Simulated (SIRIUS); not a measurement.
# ZrB (Fm-3m) in SIRIUS: notebook, part 2 of 2

SIRIUS 7.12.0. Earlier steps stand in the parts before.

### 5 Equation of state, PBE+D4

The input, run.py:

```python
import json, subprocess
import numpy as np
from ase.io import read
from ase.units import Bohr, Hartree
from ase.calculators.calculator import Calculator, all_changes, SCFError
from ase.eos import EquationOfState
from ase.units import GPa
from ase.calculators.mixing import SumCalculator
from dftd4.ase import DFTD4

class Sirius(Calculator):
    """Writes sirius.json, runs sirius.scf and reads output.json. Species files lie in the folder."""
    implemented_properties = ["energy", "free_energy", "forces", "magmom", "magmoms"]

    def __init__(self, settings, start):
        super().__init__()
        self.settings, self.start, self.warm = settings, start, False

    def run(self, atoms, settings, task):
        symbols = atoms.get_chemical_symbols()
        types = sorted(set(symbols))
        spin = settings["parameters"]["num_mag_dims"] > 0
        rows = {t: [] for t in types}
        for s, x, m in zip(symbols, atoms.get_scaled_positions(wrap=False), atoms.get_initial_magnetic_moments()):
            rows[s].append(list(x) + ([0, 0, m] if spin else []))
        cell = dict(lattice_vectors=(atoms.cell[:] / Bohr).tolist(), atom_types=types,
                    atom_files={t: t + ".json" for t in types}, atoms=rows)
        with open("sirius.json", "w") as f:
            json.dump(dict(settings, unit_cell=cell), f, indent=1)
        with open("sirius.log", "a") as log:
            subprocess.run(["sirius.scf", "--input=sirius.json", "--output=output.json", f"--task={task}"],
                           stdout=log, stderr=log, check=True)
        with open("output.json") as f:
            return json.load(f)["ground_state"], np.argsort(np.argsort(symbols, kind="stable"))

    def calculate(self, atoms=None, properties=["energy"], system_changes=all_changes):
        super().calculate(atoms, properties, system_changes)
        if not self.warm or "cell" in system_changes:
            loose = dict(self.settings, parameters={**self.settings["parameters"], **self.start})
            self.run(atoms, loose, task=0)  # loose LDA density as the start
            self.warm = True
        gs, order = self.run(atoms, self.settings, task=1)
        if not gs["converged"]:
            raise SCFError("SIRIUS did not converge")
        e = gs["energy"]
        free = e["free"] * Hartree  # E - TS, whose slope the forces are
        self.results = dict(energy=free, free_energy=free,
                            forces=np.array(gs["forces"])[order] * Hartree / Bohr)
        if "magnetisation" in gs:
            self.results["magmom"] = gs["magnetisation"]["total"][2]
            self.results["magmoms"] = np.array(gs["magnetisation"]["atoms"])[order, 2]
        self.gap, self.fermi = gs["band_gap"] * Hartree, gs["efermi"] * Hartree

settings = {'control': {'processing_unit': 'cpu',
             'std_evp_solver_name': 'lapack',
             'gen_evp_solver_name': 'lapack',
             'verbosity': 1,
             'print_forces': True,
             'ortho_rf': True,
             'use_second_variation': True,
             'rmt_max': 3.0},
 'parameters': {'electronic_structure_method': 'full_potential_lapwlo',
                'xc_functionals': ['XC_GGA_X_PBE', 'XC_GGA_C_PBE'],
                'core_relativity': 'dirac',
                'valence_relativity': 'iora',
                'num_fv_states': 17,
                'smearing': 'fermi_dirac',
                'smearing_width': 0.0018374661,
                'pw_cutoff': 20,
                'gk_cutoff': 3.78,
                'lmax_apw': 11,
                'lmax_rho': 8,
                'lmax_pot': 8,
                'num_mag_dims': 0,
                'auto_rmt': 0,
                'ngridk': [10, 10, 10],
                'shiftk': [0, 0, 0],
                'num_dft_iter': 80,
                'energy_tol': 1e-07,
                'density_tol': 1e-05,
                'use_symmetry': True},
 'settings': {'tol_ne': 1e-10},
 'iterative_solver': {'type': 'exact'},
 'mixer': {'type': 'anderson', 'beta': 0.5, 'max_history': 8}}
start = {'xc_functionals': ['XC_LDA_X', 'XC_LDA_C_PW'],
 'ngridk': [4, 4, 4],
 'gk_cutoff': 3.02,
 'smearing': 'fermi_dirac',
 'smearing_width': 0.0055,
 'energy_tol': 0.01,
 'density_tol': 0.05,
 'num_dft_iter': 30}

atoms = read("ZrB.xyz")
sirius = Sirius(settings, start)
dispersion = DFTD4(method="pbe")
atoms.calc = SumCalculator([sirius, dispersion])

cell = atoms.cell.copy()
volumes, energies = [], []
for x in [0.94, 0.96, 0.98, 1.0, 1.02, 1.04, 1.06]:
    atoms.set_cell(cell * x ** (1 / 3), scale_atoms=True)
    volumes.append(atoms.get_volume() / len(atoms))
    energies.append(atoms.get_potential_energy() / len(atoms))
    print(f"{volumes[-1]:10.4f} A^3/atom {energies[-1]:16.6f} eV/atom")
eos = EquationOfState(volumes, energies, eos="birchmurnaghan")
v0, e0, b0 = eos.fit()
print(f"V0 {v0:.4f} A^3/atom, B0 {b0 / GPa:.2f} GPa, B0' {eos.eos_parameters[2]:.2f}")
result = dict(volumes=volumes, energies=energies)
result.update(gap=sirius.gap, fermi=sirius.fermi, **{k: np.array(v).tolist() for k, v in sirius.results.items() if "mag" in k})
result['dispersion'] = dispersion.get_potential_energy(atoms)
with open("result.json", "w") as f:
    json.dump(result, f)
```

The input, ZrB.xyz:

```xyz
2
Lattice="0.0000000000 2.3250000000 2.3250000000 2.3250000000 0.0000000000 2.3250000000 2.3250000000 2.3250000000 0.0000000000" Properties=species:S:1:pos:R:3 pbc="T T T"
Zr     0.0000000000      0.0000000000      0.0000000000
B      2.3250000000      2.3250000000      2.3250000000
```

Potentials or basis: all-electron FP-LAPW, apw+lo standard.

On the command line:

```bash
> OMP_NUM_THREADS=1 python run.py
```

The log of the run:

```text
11.8140 A^3/atom    -49308.243145 eV/atom
   12.0654 A^3/atom    -49308.314374 eV/atom
   12.3167 A^3/atom    -49308.375480 eV/atom
   12.5681 A^3/atom    -49308.427100 eV/atom
   12.8194 A^3/atom    -49308.470143 eV/atom
   13.0708 A^3/atom    -49308.505326 eV/atom
   13.3222 A^3/atom    -49308.533195 eV/atom
<dir> UserWarning: The minimum volume of your fit is not in your volumes.  You may not have a minimum in your dataset!
  warnings.warn(
V0 14.4174 A^3/atom, B0 170.64 GPa, B0' 3.67
```

sirius.log (last run):

```text
[info] SIRIUS version : 7.12.0
[info] number of MPI ranks           : 1
[info] MPI grid                      : 1 1
[info] maximum number of OMP threads : 1
[fft] FFT context for density and potential
[fft] =====================================
[fft]   plane wave cutoff                     : 20
[fft]   grid size                             : 45 45 45   total : 91125
[fft]   grid limits                           : -22 22   -22 22   -22 22
[fft]   number of G-vectors within the cutoff : 24309
[fft]   number of G-shells                    : 674
[fft] FFT context for coarse grid
[fft] =====================================
[fft]   plane wave cutoff                     : 7.56
[fft]   grid size                             : 18 18 18   total : 5832
[fft]   grid limits                           : -8 9   -8 9   -8 9
[fft]   number of G-vectors within the cutoff : 1363
[fft]   number of G-shells                    : 56
[unit cell] lattice vectors
[unit cell]   a1 :       0.0000000000      4.4797843989      4.4797843989
[unit cell]   a2 :       4.4797843989      0.0000000000      4.4797843989
[unit cell]   a3 :       4.4797843989      4.4797843989      0.0000000000
[unit cell] reciprocal lattice vectors
[... 295 lines left out ...]
[find] valence_eval_sum               :      -4.56334716
[find] core_eval_sum                  :   -2134.95579023
[find] kinetic energy                 :    3744.07708659
[find] enuc                           :   -4385.03800808
[find] <rho|V^{XC}>                   :    -154.31264278
[find] <rho|E^{XC}>                   :    -118.48535941
[find] <mag|B^{XC}>                   :       0.00000000
[find] <rho|V^{H}>                    :   -5729.28358120
[find] smearing (-TS)                 :      -0.00036875
[find] SCF correction                 :       0.00000475
[find] Total energy                   :   -3624.08806674 (Ha),   -7248.17613348 (Ry)
[find] Free energy (E-TS)             :   -3624.08843549 (Ha),   -7248.17687097 (Ry)
[find] band gap (eV)                  :       0.00000000
[find] Efermi                         :       0.33764933
[find] iteration : 6, RMS (target) : 5.2685e-06 (1.0000e-05) , energy difference (target) : 1.5712e-08 (1.0000e-07)
[find] converged after 7 SCF iterations!
Warning in function "check_num_electrons" at src/density/density.cpp:1179
wrong number of electrons
  obtained value : 44.9999
  target value : 45
  difference : 0.00012843
  total core leakage : 0.000126511
    atom class : 0, core leakage : 0.000120949
    atom class : 1, core leakage : 5.56251e-06
[find] Charges and magnetic moments
[find] --------------------------------------------------------------------------------
[find] atom      charge    core leakage
[find] --------------------------------------------------------------------------------
[find]    0    3.792288    1.209487e-04
[find]    1   37.963826    5.562512e-06
[find] total core leakage    : 1.26511175e-04
[find] interstitial charge   : 3.243758
[find] total charge          : 44.999872
[find] Energy
[find] --------------------------------------------------------------------------------
[find] valence_eval_sum               :      -4.56334716
[find] core_eval_sum                  :   -2134.95579023
[find] kinetic energy                 :    3744.07708659
[find] enuc                           :   -4385.03800808
[find] <rho|V^{XC}>                   :    -154.31264278
[find] <rho|E^{XC}>                   :    -118.48535941
[find] <mag|B^{XC}>                   :       0.00000000
[find] <rho|V^{H}>                    :   -5729.28358120
[find] smearing (-TS)                 :      -0.00036875
[find] SCF correction                 :       0.00000475
[find] Total energy                   :   -3624.08806674 (Ha),   -7248.17613348 (Ry)
[find] Free energy (E-TS)             :   -3624.08843549 (Ha),   -7248.17687097 (Ry)
[find] band gap (eV)                  :       0.00000000
[find] Efermi                         :       0.33764933
[ground_state]
[ground_state] ==== total Forces in Ha/bohr =====
[ground_state] atom:    0, force:       0.0000000      0.0000000      0.0000000
[ground_state] atom:    1, force:       0.0000000      0.0000000      0.0000000
```

B.json:

```text
{
  "name": "boron",
  "symbol": "B",
  "number": 5,
  "mass": 10.811,
  "rmin": 1e-06,
  "rmt": 1.72,
  "nrmt": 800,
  "rinf": 17.81,
  "core": "1s",
  "valence": [
    {"basis": [{"enu": 0.15, "dme": 0, "n": 0, "auto": 0}, {"enu": 0.15, "dme": 1, "n": 0, "auto": 0}]},
    {"l": 0, "n": 1, "basis": [{"enu": 0.1959, "dme": 0, "n": 0, "auto": 0}]},
    {"l": 1, "n": 2, "basis": [{"enu": 0.25, "dme": 0, "n": 0, "auto": 0}]},
    {"l": 2, "n": 3, "basis": [{"enu": 0.25, "dme": 0, "n": 0, "auto": 0}]},
    {"l": 3, "n": 4, "basis": [{"enu": 0.25, "dme": 0, "n": 0, "auto": 0}]}
  ],
  "lo": [
    {
      "l": 0,
      "basis": [{"enu": 0.1959, "dme": 0, "n": 0, "auto": 0}, {"enu": 0.1959, "dme": 1, "n": 0, "auto": 0}]
    },
    {
      "l": 0,
      "basis": [{"enu": 0.1959, "dme": 1, "n": 0, "auto": 0}, {"enu": 0.1959, "dme": 2, "n": 0, "auto": 0}]
    },
    {
      "l": 0,
      "basis": [{"enu": 0.1959, "dme": 0, "n": 0, "auto": 0}, {"enu": 4.2521, "dme": 0, "n": 0, "auto": 0}]
    },
    {"l": 1, "basis": [{"enu": 0.25, "dme": 0, "n": 0, "auto": 0}, {"enu": 0.25, "dme": 1, "n": 0, "auto": 0}]},
    {"l": 1, "basis": [{"enu": 0.25, "dme": 1, "n": 0, "auto": 0}, {"enu": 0.25, "dme": 2, "n": 0, "auto": 0}]},
    {"l": 1, "basis": [{"enu": 0.25, "dme": 0, "n": 0, "auto": 0}, {"enu": 4.9147, "dme": 0, "n": 0, "auto": 0}]},
    {"l": 2, "basis": [{"enu": 0.25, "dme": 0, "n": 0, "auto": 0}, {"enu": 0.25, "dme": 1, "n": 0, "auto": 0}]},
    {"l": 2, "basis": [{"enu": 0.25, "dme": 1, "n": 0, "auto": 0}, {"enu": 0.25, "dme": 2, "n": 0, "auto": 0}]},
    {"l": 2, "basis": [{"enu": 0.25, "dme": 0, "n": 0, "auto": 0}, {"enu": 5.5231, "dme": 0, "n": 0, "auto": 0}]},
    {"l": 3, "basis": [{"enu": 0.25, "dme": 0, "n": 0, "auto": 0}, {"enu": 0.25, "dme": 1, "n": 0, "auto": 0}]}
  ],
  "free_atom": [... radial grid and density of the free atom, the start of the SCF ...]
}
```

Results:

```
Equilibrium volume : 14.42 Å³/atom (rough: see the caveat)
Bulk modulus       : 170 GPa (rough)
```

Energy against volume, from the lowest point:
| volume (Å³/atom) | energy (meV/atom) |
| --- | --- |
| 11.814 | 290.05 |
| 12.065 | 218.82 |
| 12.317 | 157.72 |
| 12.568 | 106.09 |
| 12.819 | 63.05 |
| 13.071 | 27.87 |
| 13.322 | 0.00 |

Caveat: the minimum lies near or beyond the end of the volumes run.
